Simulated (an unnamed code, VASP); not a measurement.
## GaSe: VASP beside the unnamed code

```xyz
4
Lattice="1.8744 1.0822 8.6463 -1.8744 1.0822 8.6463 0.0000 -2.1644 8.6463" Properties=species:S:1:pos:R:3 pbc="T T T"
Se    0.0000    0.0000   14.9401
Se    0.0000    0.0000   19.6531
Ga    0.0000    0.0000   24.7337
Ga    0.0000    0.0000    1.2143
```

Change from the starting cell: volume scaled by 0.98.

Alike in both runs: task single point; functional PBE; k mesh 8 × 8 × 8; occupations fermi-dirac, width 0.05 eV; no spin polarisation.

```csv
,VASP,unnamed code
version,VASP 6.6.1,unnamed code
potentials or method,"VASP PAW PBE potentials, release 64 (Se, Ga_d)",unnamed-code PAW
plane-wave cutoff (eV),520,420
valence electrons in the cell,38,58
```

The unnamed code gave:

```
gap on the k mesh at the Fermi level (eV)       : 1.43
least direct gap on the mesh (eV)               : 1.43
pressure (GPa)                                  : 3.1
largest component of the traceless stress (GPa) : 0.10
rms of the force components (eV/Å)              : 0.186
```

Problem. Which values does VASP return?

Solution. gap on the k mesh at the Fermi level (eV): 1.41; least direct gap on the mesh (eV): 1.41; pressure (GPa): 3.2; largest component of the traceless stress (GPa): 0.11; rms of the force components (eV/Å): 0.200.

Atom by atom the forces differ by 0.015 eV/Å (rms over components). The functional is the same, so the differences come from potentials, cutoffs and numerics. The two sets of potentials don't hold the same shells in valence.

A k mesh can miss the band edges.

Cost of the runs:

- unnamed code: 11 s of wall time on 2 threads of an Intel Xeon at 2.7 GHz, started by `dft run input.yaml --threads 2 --pin off --max-ram 5120MiB --backend cpu --events-out ev --progress --plain --runs-dir out`.

Each time is that of a single run on a host shared with other jobs, which can slow it. A time includes anything else that the run computed. The unnamed code was a development build.
